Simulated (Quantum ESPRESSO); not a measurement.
**InGaP2: equation of state with PBEsol**

InGaP2:

```
In Ga P
1.0
     2.02737    1.17050    6.63434
    -2.02737    1.17050    6.63434
     0.00000   -2.34101    6.63434
In Ga P
1 1 2
Direct
  0.49975 0.49975 0.49975
  0.99978 0.99978 0.99978
  0.37004 0.37004 0.37004
  0.88043 0.88043 0.88043
```

The cell comes from a database or a generator and needn't be the stable form of this composition.

```
Program             : Quantum ESPRESSO 7.5
Task                : equation of state
Functional          : PBEsol
Potentials or basis : GBRV 1.5 PBEsol
Cutoff              : 762 eV
Density cutoff      : 6095 eV
k mesh              : 8 × 8 × 8
Occupations         : fermi-dirac, width 0.05 eV
Spin                : no spin polarisation
```

- Equilibrium volume: 22.72 Å³/atom
- Bulk modulus at fixed shape and positions: 74 GPa
- Pressure derivative of the bulk modulus: 4.7

Energy against volume, from the lowest point:
```
volume (Å³/atom)  energy (meV/atom)
          22.198               2.87
          22.671               0.00
          23.143               1.74
          23.615               7.60
          24.088              17.11
          24.560              29.87
          25.032              45.49
```

All runs of the series together: 47 min on 2 threads of Arm Neoverse V1, with other jobs on the host.

Caveat: the cell was scaled at fixed shape and fractional positions, which overstates the stiffness of a crystal with free parameters, most of all of layers and chains.
